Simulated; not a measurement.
**CaP2H6O9: field gradients at two levels of theory**

Cell: a Materials Project structure (computed, not necessarily an observed phase).

Space group P-1 (No. 2); a = 5.6616, b = 6.2940, c = 11.9638 Å, α = 92.99°, β = 96.63°, γ = 114.19°.

```
site  Wyckoff  site symmetry       x       y       z
  Ca       2i              1  0.9603  0.2271  0.8974
  H3       2i              1  0.5621  0.4588  0.8042
  H5       2i              1  0.3135  0.9349  0.7945
  H7       2i              1  0.3550  0.2865  0.5175
  H9       2i              1  0.9712  0.2960  0.5117
 H11       2i              1  0.9453  0.8592  0.6974
 H13       2i              1  0.1422  0.1138  0.6933
 P15       2i              1  0.4692  0.7231  0.9028
 P17       2i              1  0.7353  0.3874  0.6271
 O19       2i              1  0.2388  0.6587  0.9671
 O21       2i              1  0.7456  0.8278  0.9665
 O23       2i              1  0.4058  0.4839  0.8274
 O25       2i              1  0.4796  0.9149  0.8186
 O27       2i              1  0.7776  0.3974  0.7558
 O29       2i              1  0.4289  0.2396  0.5872
 O31       2i              1  0.8785  0.2414  0.5790
 O33       2i              1  0.8240  0.6267  0.5808
 O35       2i              1  0.0663  0.0025  0.7478
```

One atom of each set is listed.

First run. Level of theory: DFT, PBE, plane waves and PAW, scalar-relativistic, 420 eV cutoff, Γ-centred 5×4×2 k-points, Fermi–Dirac smearing 0.02 eV.

```json
{"site": "Ca", "V_zz (10²¹ V/m²)": "1.93", "η": "0.56"}
{"site": "H3", "V_zz (10²¹ V/m²)": "2.19", "η": "0.11"}
{"site": "H13", "V_zz (10²¹ V/m²)": "3.64", "η": "0.12"}
{"site": "P15", "V_zz (10²¹ V/m²)": "-4.37", "η": "0.48"}
{"site": "P17", "V_zz (10²¹ V/m²)": "-3.18", "η": "0.43"}
{"site": "O19", "V_zz (10²¹ V/m²)": "8.35", "η": "0.11"}
{"site": "O21", "V_zz (10²¹ V/m²)": "8.23", "η": "0.07"}
{"site": "O23", "V_zz (10²¹ V/m²)": "11.20", "η": "0.86"}
{"site": "O25", "V_zz (10²¹ V/m²)": "11.67", "η": "0.79"}
{"site": "O27", "V_zz (10²¹ V/m²)": "8.72", "η": "0.33"}
{"site": "O29", "V_zz (10²¹ V/m²)": "12.18", "η": "0.87"}
{"site": "O31", "V_zz (10²¹ V/m²)": "12.32", "η": "0.74"}
{"site": "O33", "V_zz (10²¹ V/m²)": "8.47", "η": "0.12"}
{"site": "O35", "V_zz (10²¹ V/m²)": "-12.30", "η": "0.82"}
```

Second run. The same atoms and settings, except that the functional is r2SCAN and the cutoff is 500 eV.

(1) What does the second run give?

## Answers

(1) 

| site | V_zz | η | change of V_zz |
| --- | --- | --- | --- |
| Ca | 2.06 | 0.54 | +0.13 |
| H3 | 2.08 | 0.11 | -0.11 |
| H13 | 3.55 | 0.12 | -0.09 |
| P15 | -4.64 | 0.46 | -0.27 |
| P17 | -3.36 | 0.43 | -0.18 |
| O19 | 8.45 | 0.08 | +0.10 |
| O21 | 8.34 | 0.06 | +0.11 |
| O23 | 11.38 | 0.85 | +0.18 |
| O25 | 11.88 | 0.79 | +0.21 |
| O27 | 8.86 | 0.31 | +0.14 |
| O29 | 12.42 | 0.87 | +0.24 |
| O31 | 12.53 | 0.75 | +0.21 |
| O33 | 8.63 | 0.11 | +0.16 |
| O35 | -12.74 | 0.81 | -0.44 |

The largest change of V_zz is on O35, from -12.30 to -12.74. In per cent, |V_zz| changes by +7 on Ca, -5 to -2 on H, +5 to +6 on P, +1 to +4 on O (all sites that start above 0.5). The table leaves out 4 of the 18 sites, with |V_zz| up to 3.19; their tensors move by 0.10 at most along any direction. The statements above cover all sites.

The lattice is static: at room temperature water may turn and average the couplings of its hydrogen.
For the second run: The largest force is 0.7 eV/Å, so the atoms aren't at the calculated equilibrium and relaxing them would move these values.

Of two timed runs behind this (inputs of 36 atoms), the shorter took 2.5 min of wall time and the longer 4.3 min, on one thread of Arm Neoverse V1. Launch command: `dft run input.yaml --threads 1 --pin off --max-ram 2560MiB --backend cpu --events-out ev --progress --plain --runs-dir out`. The hosts were shared with other jobs. The program was a development build.
